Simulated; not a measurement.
**Bands of SrCd**

```
Sr Cd
1.0
     4.00300    0.00000    0.00000
     0.00000    4.00300    0.00000
     0.00000    0.00000    4.00300
Sr Cd
1 1
Direct
  0.50000 0.50000 0.50000
  0.00000 0.00000 0.00000
```

Atom numbers follow the list: Sr1, Cd2.

Conventional cell: a = 4.003 Å, b = 4.003 Å, c = 4.003 Å, α = 90.00°, β = 90.00°, γ = 90.00°. Sr (atom 1) has 8 Cd at 3.47 Å as nearest neighbours. Cd (atom 2) has 8 Sr at 3.47 Å as nearest neighbours.

The cell is COD entry 2310286, as deposited and not checked against the literature; nothing was relaxed.

Method: DFT, PBE, all-electron LAPW, Dirac equation with spin-orbit coupling.

Numerical set-up: a Γ-centred 10×10×10 k mesh, Fermi–Dirac smearing of 0.08 eV, basis error target 0.5 meV/atom, no spin polarisation.

Points in fractions of the reciprocal vectors of this cell: Γ (0, 0, 0), X (0, 0.5, 0), M (0.5, 0.5, 0), R (0.5, 0.5, 0.5). The path joins them by straight lines in the order Γ–X–M–Γ–R–X–R–M; legs that retrace an earlier one aren't tabulated. Energies are in eV from the Fermi level.

Task: Metal or insulator at this level of theory?

Result: No gap opens: metallic or semimetallic.

Task: Tabulate bands 42 to 49, counted from the lowest band of the run, along the path.

Result: 
```csv
k (1/Å),point,band 42,band 43,band 44,band 45,band 46,band 47,band 48,band 49
0.00,Γ,-8.21,-5.79,-5.79,1.36,1.36,1.36,1.36,3.71
0.16,,-8.21,-5.68,-5.68,1.17,1.17,1.39,1.39,3.46
0.31,,-8.22,-5.33,-5.33,0.45,0.45,1.48,1.48,3.02
0.47,,-8.22,-4.79,-4.79,-0.64,-0.64,1.60,1.60,2.59
0.63,,-8.22,-4.09,-4.09,-1.75,-1.75,1.71,1.71,2.30
0.78,X,-8.22,-3.58,-3.58,-2.40,-2.40,1.75,1.75,2.21
0.94,,-8.21,-3.55,-3.55,-2.26,-2.26,1.83,1.83,1.99
1.10,,-8.21,-3.46,-3.46,-1.85,-1.85,1.39,1.39,1.98
1.26,,-8.19,-3.32,-3.32,-1.22,-1.22,0.72,0.72,1.97
1.41,,-8.17,-3.17,-3.17,-0.49,-0.49,0.19,0.19,1.55
1.57,M,-8.16,-3.10,-3.10,-0.03,-0.03,0.02,0.02,1.14
1.79,,-8.18,-3.29,-3.29,-0.47,-0.47,0.09,0.09,1.82
2.01,,-8.21,-4.01,-4.01,-0.32,-0.32,0.37,0.37,2.33
2.24,,-8.23,-4.91,-4.91,0.57,0.57,0.77,0.77,2.36
2.46,,-8.22,-5.56,-5.56,1.16,1.16,1.28,1.28,2.95
2.68,Γ,-8.21,-5.79,-5.79,1.36,1.36,1.36,1.36,3.71
2.95,,-8.22,-5.45,-5.45,1.18,1.18,1.22,1.22,2.50
3.22,,-8.25,-4.53,-4.53,0.76,0.76,0.89,0.89,1.35
3.50,,-8.21,-3.39,-3.39,0.09,0.09,0.23,0.23,1.35
3.77,,-8.17,-2.22,-2.22,-0.57,-0.57,-0.45,-0.45,1.06
4.04,R,-8.15,-0.89,-0.89,-0.73,-0.73,-0.71,-0.71,-0.71
4.26,,-8.16,-1.96,-1.96,-0.70,-0.70,-0.54,-0.54,0.79
4.48,,-8.18,-2.79,-2.79,-0.74,-0.74,0.02,0.02,2.35
4.70,,-8.20,-3.28,-3.28,-1.41,-1.41,0.88,0.88,2.39
4.93,,-8.21,-3.51,-3.51,-2.12,-2.12,1.80,1.80,1.91
5.15,X,-8.22,-3.58,-3.58,-2.40,-2.40,1.75,1.75,2.21
6.26,R,-8.15,-0.89,-0.89,-0.73,-0.73,-0.71,-0.71,-0.71
6.42,,-8.15,-1.63,-1.63,-0.76,-0.76,-0.65,-0.65,0.34
6.57,,-8.15,-2.29,-2.29,-0.58,-0.58,-0.48,-0.48,1.62
6.73,,-8.16,-2.75,-2.75,-0.34,-0.34,-0.26,-0.26,1.90
6.89,,-8.16,-3.02,-3.02,-0.12,-0.12,-0.06,-0.06,1.33
7.04,M,-8.16,-3.10,-3.10,-0.03,-0.03,0.02,0.02,1.14
```

Run time: the run behind this (2 atoms in its input) took 1.8 min of wall time on one thread (processor not recorded). The program was a development build.
